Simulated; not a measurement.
Write an ASE script for the program that does the following.

```
Task                : Born charges
Functional          : r2SCANh
Potentials or basis : built-in PAW
Cutoff              : 500 eV
Density cutoff      : 2000 eV
k mesh              : 5 × 5 × 5
Occupations         : fixed
Spin                : no spin polarisation
Driver              : chain
```

The structure of SnS lies in SnS.cif:

```cif
data_SnS
_cell_length_a 5.80000000
_cell_length_b 5.80000000
_cell_length_c 5.80000000
_cell_angle_alpha 90.00000000
_cell_angle_beta 90.00000000
_cell_angle_gamma 90.00000000
_space_group_name_H-M_alt 'Fm-3m'
_space_group_name_Hall '-F 4 2 3'
_space_group_IT_number 225
loop_
_space_group_symop_operation_xyz
'x,y,z'
'-x,-y,-z'
'-y,x,z'
'y,-x,-z'
'-x,-y,z'
'x,y,-z'
'y,-x,z'
'-y,x,-z'
'x,-y,-z'
'-x,y,z'
'-y,-x,-z'
'y,x,z'
'-x,y,-z'
'x,-y,z'
'y,x,-z'
'-y,-x,z'
'z,x,y'
'-z,-x,-y'
'z,-y,x'
'-z,y,-x'
'z,-x,-y'
'-z,x,y'
'z,y,-x'
'-z,-y,x'
'-z,x,-y'
'z,-x,y'
'-z,-y,-x'
'z,y,x'
'-z,-x,y'
'z,x,-y'
'-z,y,x'
'z,-y,-x'
'y,z,x'
'-y,-z,-x'
'x,z,-y'
'-x,-z,y'
'-y,z,-x'
'y,-z,x'
'-x,z,y'
'x,-z,-y'
'-y,-z,x'
'y,z,-x'
'-x,-z,-y'
'x,z,y'
'y,-z,-x'
'-y,z,x'
'x,-z,y'
'-x,z,-y'
'x,y+1/2,z+1/2'
'-x,-y+1/2,-z+1/2'
'-y,x+1/2,z+1/2'
'y,-x+1/2,-z+1/2'
'-x,-y+1/2,z+1/2'
'x,y+1/2,-z+1/2'
'y,-x+1/2,z+1/2'
'-y,x+1/2,-z+1/2'
'x,-y+1/2,-z+1/2'
'-x,y+1/2,z+1/2'
'-y,-x+1/2,-z+1/2'
'y,x+1/2,z+1/2'
'-x,y+1/2,-z+1/2'
'x,-y+1/2,z+1/2'
'y,x+1/2,-z+1/2'
'-y,-x+1/2,z+1/2'
'z,x+1/2,y+1/2'
'-z,-x+1/2,-y+1/2'
'z,-y+1/2,x+1/2'
'-z,y+1/2,-x+1/2'
'z,-x+1/2,-y+1/2'
'-z,x+1/2,y+1/2'
'z,y+1/2,-x+1/2'
'-z,-y+1/2,x+1/2'
'-z,x+1/2,-y+1/2'
'z,-x+1/2,y+1/2'
'-z,-y+1/2,-x+1/2'
'z,y+1/2,x+1/2'
'-z,-x+1/2,y+1/2'
'z,x+1/2,-y+1/2'
'-z,y+1/2,x+1/2'
'z,-y+1/2,-x+1/2'
'y,z+1/2,x+1/2'
'-y,-z+1/2,-x+1/2'
'x,z+1/2,-y+1/2'
'-x,-z+1/2,y+1/2'
'-y,z+1/2,-x+1/2'
'y,-z+1/2,x+1/2'
'-x,z+1/2,y+1/2'
'x,-z+1/2,-y+1/2'
'-y,-z+1/2,x+1/2'
'y,z+1/2,-x+1/2'
'-x,-z+1/2,-y+1/2'
'x,z+1/2,y+1/2'
'y,-z+1/2,-x+1/2'
'-y,z+1/2,x+1/2'
'x,-z+1/2,y+1/2'
'-x,z+1/2,-y+1/2'
'x+1/2,y,z+1/2'
'-x+1/2,-y,-z+1/2'
'-y+1/2,x,z+1/2'
'y+1/2,-x,-z+1/2'
'-x+1/2,-y,z+1/2'
'x+1/2,y,-z+1/2'
'y+1/2,-x,z+1/2'
'-y+1/2,x,-z+1/2'
'x+1/2,-y,-z+1/2'
'-x+1/2,y,z+1/2'
'-y+1/2,-x,-z+1/2'
'y+1/2,x,z+1/2'
'-x+1/2,y,-z+1/2'
'x+1/2,-y,z+1/2'
'y+1/2,x,-z+1/2'
'-y+1/2,-x,z+1/2'
'z+1/2,x,y+1/2'
'-z+1/2,-x,-y+1/2'
'z+1/2,-y,x+1/2'
'-z+1/2,y,-x+1/2'
'z+1/2,-x,-y+1/2'
'-z+1/2,x,y+1/2'
'z+1/2,y,-x+1/2'
'-z+1/2,-y,x+1/2'
'-z+1/2,x,-y+1/2'
'z+1/2,-x,y+1/2'
'-z+1/2,-y,-x+1/2'
'z+1/2,y,x+1/2'
'-z+1/2,-x,y+1/2'
'z+1/2,x,-y+1/2'
'-z+1/2,y,x+1/2'
'z+1/2,-y,-x+1/2'
'y+1/2,z,x+1/2'
'-y+1/2,-z,-x+1/2'
'x+1/2,z,-y+1/2'
'-x+1/2,-z,y+1/2'
'-y+1/2,z,-x+1/2'
'y+1/2,-z,x+1/2'
'-x+1/2,z,y+1/2'
'x+1/2,-z,-y+1/2'
'-y+1/2,-z,x+1/2'
'y+1/2,z,-x+1/2'
'-x+1/2,-z,-y+1/2'
'x+1/2,z,y+1/2'
'y+1/2,-z,-x+1/2'
'-y+1/2,z,x+1/2'
'x+1/2,-z,y+1/2'
'-x+1/2,z,-y+1/2'
'x+1/2,y+1/2,z'
'-x+1/2,-y+1/2,-z'
'-y+1/2,x+1/2,z'
'y+1/2,-x+1/2,-z'
'-x+1/2,-y+1/2,z'
'x+1/2,y+1/2,-z'
'y+1/2,-x+1/2,z'
'-y+1/2,x+1/2,-z'
'x+1/2,-y+1/2,-z'
'-x+1/2,y+1/2,z'
'-y+1/2,-x+1/2,-z'
'y+1/2,x+1/2,z'
'-x+1/2,y+1/2,-z'
'x+1/2,-y+1/2,z'
'y+1/2,x+1/2,-z'
'-y+1/2,-x+1/2,z'
'z+1/2,x+1/2,y'
'-z+1/2,-x+1/2,-y'
'z+1/2,-y+1/2,x'
'-z+1/2,y+1/2,-x'
'z+1/2,-x+1/2,-y'
'-z+1/2,x+1/2,y'
'z+1/2,y+1/2,-x'
'-z+1/2,-y+1/2,x'
'-z+1/2,x+1/2,-y'
'z+1/2,-x+1/2,y'
'-z+1/2,-y+1/2,-x'
'z+1/2,y+1/2,x'
'-z+1/2,-x+1/2,y'
'z+1/2,x+1/2,-y'
'-z+1/2,y+1/2,x'
'z+1/2,-y+1/2,-x'
'y+1/2,z+1/2,x'
'-y+1/2,-z+1/2,-x'
'x+1/2,z+1/2,-y'
'-x+1/2,-z+1/2,y'
'-y+1/2,z+1/2,-x'
'y+1/2,-z+1/2,x'
'-x+1/2,z+1/2,y'
'x+1/2,-z+1/2,-y'
'-y+1/2,-z+1/2,x'
'y+1/2,z+1/2,-x'
'-x+1/2,-z+1/2,-y'
'x+1/2,z+1/2,y'
'y+1/2,-z+1/2,-x'
'-y+1/2,z+1/2,x'
'x+1/2,-z+1/2,y'
'-x+1/2,z+1/2,-y'
loop_
_atom_site_label
_atom_site_type_symbol
_atom_site_symmetry_multiplicity
_atom_site_Wyckoff_symbol
_atom_site_fract_x
_atom_site_fract_y
_atom_site_fract_z
_atom_site_occupancy
Sn1 Sn 4 b 0.5000000000 0.0000000000 0.0000000000 1
S1 S 4 a 0.0000000000 0.0000000000 0.0000000000 1
```

Measurements of this composition are mostly on another form, of space group No. 62.

The input as run:

run.py

```python
import json

import ase.io
import numpy as np
import spglib

import dft as az

atoms = ase.io.read("SnS.cif")
cell, frac, numbers = spglib.find_primitive((atoms.cell[:], atoms.get_scaled_positions(), atoms.numbers), symprec=1e-5)
atoms = ase.Atoms(numbers, cell=cell, scaled_positions=frac, pbc=True)

calculation = (
    az.Crystal.from_ase(atoms)
    .calculation()
    .kpoints(5, 5, 5)
    .functional("r2scanh")
    .pseudopotentials(kind="paw")
    .occupations(method="fixed")
    .dielectric(method="response")
    .band_table(publish=True)
)
outcome = calculation.run(threads=2, events_out="events.jsonl")

report = outcome.report
for line in open("events.jsonl"):
    event = json.loads(line)
    if event["event"] == "scf_iter":
        d = event["data"]
        print(f"SCF {d['iter']:3d}  HF = {d['harris_foulkes_ev']:.6f} eV  dr2 = {d['dr2_ev']:.2e} eV")
    elif event["event"] in ("relax_step", "md_step"):
        d = event["data"]
        print(f"{event['event']} {d['step']:3d}  E = {d['lagrangian_ev']:.6f} eV")
np.set_printoptions(precision=5, suppress=True, linewidth=110)
print("converged:", report["converged"], "after", report["n_iterations"], "iterations")
print(f"free energy {report['free_energy_ev']:.6f} eV, Fermi level {report['fermi_energy_ev']:.4f} eV")
for key in ("band_edges_ev", "magnetization_mub", "site_moments_mub", "site_moments_nc_mub", "forces_ev_ang",
                "stress_gpa"):
    if report.get(key) is not None:
        print(key, np.array(report[key]), sep="\n")
```

Potentials or basis: built-in PAW.

Run with:

```sh
$ python run.py
```

Run time: 44 s on 2 threads of Arm Neoverse V2, on a shared host, peak memory 1.6 GiB.
